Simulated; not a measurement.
## CaCd2As2: what symmetry allows forces and stress to be

```
CELL_PARAMETERS angstrom
4.64278 0.00000 0.00000
-2.32139 4.02077 0.00000
0.00000 0.00000 7.38041
ATOMIC_POSITIONS crystal
Ca 0.00000 0.00000 0.99791
Cd 0.33333 0.66667 0.63181
Cd 0.66667 0.33333 0.36904
As 0.33333 0.66667 0.23266
As 0.66667 0.33333 0.76857
```

Computed with DFT PBE, scalar-relativistic, plane waves, PAW.

Plane waves to 420 eV, a k mesh through Γ of 9×9×6 on the computed 5-atom cell and Gaussian smearing (0.05 eV); no spin polarisation.

This distorted cell has space group P3m1, with 6 operations.

Without a calculation: in which directions can each atom feel a force?

A force must be left unchanged by every operation that keeps its atom in place, so it lies in the space that those operations leave fixed. Atoms that the group maps onto each other feel forces of one size.
```csv
atom,site symmetry,operations at the site,equivalent to atom,allowed force (Cartesian)
Ca1,3m.,6,1,"along (0.00, 0.00, 1.00)"
Cd2,3m.,6,2,"along (0.00, 0.00, 1.00)"
Cd3,3m.,6,3,"along (0.00, 0.00, 1.00)"
As4,3m.,6,4,"along (0.00, 0.00, 1.00)"
As5,3m.,6,5,"along (0.00, 0.00, 1.00)"
```

That leaves 5 independent force components of 15, tied by 1 condition that the forces sum to zero, so 4 remain. A relaxation in this cell that keeps the symmetry moves the atoms in these directions alone.

And the stress tensor?

It must be invariant under the point group, which leaves 2 independent components: yz, xz, xy vanish; xx = yy.

Do the computed values obey this?

Yes. Forces (eV/Å):
```
Ca1  0.000  0.000  0.053
Cd2  0.000  0.000  0.030
Cd3  0.000  0.000 -0.079
As4  0.000  0.000  0.331
As5  0.000  0.000 -0.335
```

Stress (GPa, compression positive, xx yy zz yz xz xy): -5.05 -5.05 -3.77 0.00 0.00 0.00. The program imposes the same operations on density, forces and stress, so this confirms the analysis and is no independent test of the calculation.

Cost: the PBE single point behind this (5 atoms in its input) took 63 s on one thread (processor not recorded). The program was a development build.
